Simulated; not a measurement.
## Sensitivity of the gradients in CaAsH5O6 to the input

Cell: a computed structure from the Materials Project (it need not be an observed phase).

```cif
data_CaAsH5O6
_symmetry_space_group_name_H-M 'Cc'
_symmetry_Int_Tables_number 9
_cell_length_a 6.2360
_cell_length_b 17.2821
_cell_length_c 6.1553
_cell_angle_alpha 90.000
_cell_angle_beta 108.435
_cell_angle_gamma 90.000
loop_
_atom_site_label
_atom_site_type_symbol
_atom_site_symmetry_multiplicity
_atom_site_Wyckoff_symbol
_atom_site_fract_x
_atom_site_fract_y
_atom_site_fract_z
Ca Ca 4 a 0.7157 0.1724 0.8794
H3 H 4 a 0.8199 0.0859 0.3666
H4 H 4 a 0.8130 0.0163 0.7000
H5 H 4 a 0.5751 0.9257 0.7144
H6 H 4 a 0.5268 0.4259 0.2395
H9 H 4 a 0.6820 0.6833 0.6951
As As 4 a 0.3099 0.1801 0.0836
O15 O 4 a 0.7390 0.0725 0.2048
O16 O 4 a 0.8596 0.0724 0.6962
O17 O 4 a 0.5315 0.2401 0.0928
O18 O 4 a 0.5735 0.2700 0.5885
O20 O 4 a 0.3586 0.1019 0.2566
O21 O 4 a 0.2720 0.1406 0.7976
```

One atom of each set is listed; the run and its k-mesh use a cell of 26 atoms with edges of 9.19, 9.19, 6.16 Å.

Reference run. All values are calculated (DFT, PBE, plane waves and PAW, scalar-relativistic, 420 eV cutoff, Γ-centred 4×4×4 k-points, Fermi–Dirac smearing 0.02 eV), not measured.

(1) The input is changed as follows: `kpoints.mp_grid.grid`: [4, 4, 4] → [2, 2, 2]. What happens to V_zz (10²¹ V/m²) and η?

## Answers

(1) 

```csv
site,V_zz reference,η reference,V_zz changed,η changed
Ca,-3.42,0.74,-3.42,0.73
H3,3.45,0.07,3.45,0.07
H4,2.38,0.14,2.38,0.14
H5,1.77,0.13,1.77,0.13
H6,3.30,0.08,3.30,0.08
As,11.35,0.61,11.36,0.61
O15,-10.25,0.95,-10.25,0.95
O16,-11.37,0.92,-11.38,0.91
O17,14.19,0.24,14.18,0.24
O18,13.27,0.43,13.26,0.43
O20,14.69,0.14,14.70,0.14
O21,-10.79,0.75,-10.79,0.75
```

No V_zz moves by more than 0.02. The table leaves out 1 of the 13 sites, with |V_zz| up to 2.54; their tensors move by 0.01 at most along any direction. The statements above cover all sites. SCF iterations: 9 and 9. In the changed run the k-mesh is coarser than the standard one, yet the gradients stay close to the reference.

On the reference run: The largest force is 0.7 eV/Å, so the atoms aren't at the calculated equilibrium and relaxing them would move these values. The lattice is static: at room temperature water may turn and average the couplings of its hydrogen.

Timing: of two timed runs behind this (inputs of 26 atoms), the shorter needed 16 s of wall time and the longer 85 s, on one thread of Arm Neoverse V2. Launch command: `dft run input.yaml --threads 1 --pin off --max-ram 2560MiB --backend cpu --events-out ev --progress --plain --runs-dir out`. The hosts were shared, so the times are rough. The program was a development build.
